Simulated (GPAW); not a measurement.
Wanted: an ASE script for a GPAW 26.7.0 run.

```yaml
Task: relaxation of cell and atoms
Functional: PBEsol
Dispersion: D3(BJ)
Potentials_or_basis: PAW data sets generated in the run's folder for this functional
Cutoff: 600 eV
Basis: pw
k_mesh: 9 × 9 × 5
Occupations: fermi-dirac, width 0.05 eV
Spin: no spin polarisation
Maxiter: 150
Optimizer: FIRE
Fmax: 0.05 eV/Å
Max_steps: 60
Convergence: density=1e-05 forces=0.0001
```

The system is TaS2.

```
Ta S
1.0
     3.35000    0.00000    0.00000
    -1.67500    2.90119    0.00000
     0.00000    0.00000    5.86000
Ta S
1 2
Direct
  0.00000 0.00000 0.00000
  0.66667 0.33333 0.75000
  0.33333 0.66667 0.25000
```

The input as run:

run.py

```python
from ase import Atoms
from ase.calculators.mixing import SumCalculator
from ase.filters import FrechetCellFilter
from ase.io import write
from ase.optimize import FIRE
from dftd3.ase import DFTD3
from gpaw import GPAW, PW, setup_paths

setup_paths.insert(0, '.')

atoms = Atoms(['Ta', 'S', 'S'],
              cell=[[3.35, 0.0, 0.0],
                    [-1.675, 2.9011851027, 0.0],
                    [0.0, 0.0, 5.86]],
              scaled_positions=[[0.0, 0.0, 0.0],
                                [0.6666666667, 0.3333333333, 0.75],
                                [0.3333333333, 0.6666666667, 0.25]],
              pbc=True)

calc = GPAW(mode=PW(600),
            xc='PBEsol',
            kpts={'size': (9, 9, 5), 'gamma': True},
            occupations={'name': 'fermi-dirac', 'width': 0.05},
            nbands=25,
            convergence={'density': 1e-05, 'forces': 0.0001},
            maxiter=150,
            txt='gpaw.txt')
atoms.calc = SumCalculator([calc, DFTD3(method='pbesol', damping='d3bj')])
opt = FIRE(FrechetCellFilter(atoms), trajectory='relax.traj', logfile='-')
done = opt.run(fmax=0.05, steps=60)
calc.write('gs.gpw')
write('result.traj', atoms)
print('Converged:', done)
print('Cell:', atoms.cell.cellpar().round(4))
print('Volume:', round(atoms.get_volume(), 4))
print(atoms.get_scaled_positions().round(5))
```

Potentials or basis: PAW data sets generated in the run's folder for this functional, pw.

Run with:

```bash
$ gpaw-setup -f PBEsol S Ta
$ OMP_NUM_THREADS=1 python run.py
```

Results of the run:

The relaxed volume is 17.40 Å³/atom, the relaxed cell is a = 3.283 Å, b = 3.283 Å, c = 5.592 Å, α = 90.00°, β = 90.00°, γ = 120.00° and the space group after relaxing (to 0.05 Å) is P-3m1 (No. 164). The energy gained by relaxing is 45.6 meV/atom. The ionic steps are 24 and the pressure after relaxing is -0.2 GPa. The largest force after relaxing is 0.024 eV/Å. The band gap on the k mesh is none (metal or under the smearing width). The dispersion energy per atom is -0.414 eV.

Caveat: the real-space grid changes only in steps as the cell moves.

Run time: 14 min on 1 thread of Arm Neoverse V1, on a shared host, peak memory 0.42 GiB.
